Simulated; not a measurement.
NaCuO2 (C2/m) from a database of computed structures, relaxed with r2SCAN in a plane-wave code. It is monoclinic, C2/m (No. 12); a = 6.390 Å, b = 2.729 Å, c = 6.076 Å, β = 120.8° in the conventional setting, 11.38 Å³ an atom. Na has 6 O at 2.35–2.38 Å; Cu has 4 O at 1.83 Å; O has 2 Cu at 1.83 Å and 3 Na at 2.35–2.38 Å.

The axes x, y and z are those of this cell:
```xyz
4
Lattice="3.1949 -1.3646 -0.0070 3.1949 1.3646 -0.0070 -3.0976 0.0000 5.2277" Properties=species:S:1:pos:R:3 pbc="T T T"
Na   -1.5488    0.0000    2.6138
Cu    0.0000    0.0000    0.0000
O     2.9267    0.0000    1.1791
O     0.3654    0.0000    4.0346
```

Unstrained: PBE gives an indirect gap of 0.510 eV, from A to k = (-0.139, 0.139, 1/2); the least direct gap is 0.954 eV at k = (-0.167, 0.167, 1/2). r2SCAN gives an indirect gap of 0.862 eV, from A to k = (-0.138, 0.138, -1/2); the least direct gap is 1.305 eV at k = (-0.167, 0.167, 1/2). The HSE06 gap is indirect, 2.520 eV (A to k = (-0.138, 0.138, -1/2)), below the direct gap of 2.864 eV at k = (1/8, -1/8, -1/2). Meshes: PBE 10×10×6, r2SCAN 10×10×6, HSE06 8×8×4. Strains are changes of length per length. After each strain the atoms were relaxed again with r2SCAN within the symmetry that the strain leaves, so tilts or polar shifts that break it weren't tested; points keep the names that they have in the unstrained zone. Spin-unpolarised throughout; all numbers are computed.

**Question.** Estimate what isotropic +0.44 % on every length does to the gap.

**Answer.** r2SCAN: the gap goes from 0.862 to 0.849 eV (-0.013 eV). HSE06: the gap goes from 2.520 to 2.499 eV (-0.021 eV). The r2SCAN energy rises by 0.6 meV an atom.

**Question.** Estimate what biaxial -3.68 % in x and y, z held does to the gap.

**Answer.** r2SCAN: the gap goes from 0.862 to 0.920 eV (+0.058 eV); the edges go from A → (-0.138, 0.138, -1/2) to A → (-0.135, 0.135, -1/2). The r2SCAN energy rises by 24.4 meV an atom.

Where an edge lies off the special points, it is a point of the mesh or the k point where a search put PBE's edge or least direct gap, reused for the other functionals, whose own edges may lie a little apart.

Coordinates of k points refer to the reciprocal vectors of the primitive cell of the runs.

The meshes of the hybrids are coarse, so their gaps aren't converged to the digits shown.

Timing: 9 timed runs behind this (inputs of 4 atoms) took 12 s to 5.6 min of wall time each (median 77 s), on 2 to 4 threads of Arm Neoverse N1. For example: r2SCAN single point (3 runs), 12 to 30 s each on 2 to 4 threads; PBE band structure, 13 s on 2 threads; PBE relaxation, 77 s on 2 threads; r2SCAN relaxation, 1.8 min on 2 threads; HSE06 single point (2 runs), 2.8 to 5.6 min each on 2 to 4 threads. Launch command of the longest: `dft run input.yaml --threads 2 --pin off --max-ram 2211MiB --backend cpu --events-out ev --progress --plain --runs-dir out`. The times give a sense of scale, and aren't a controlled comparison. The hosts were shared with other jobs. The program was a development build.
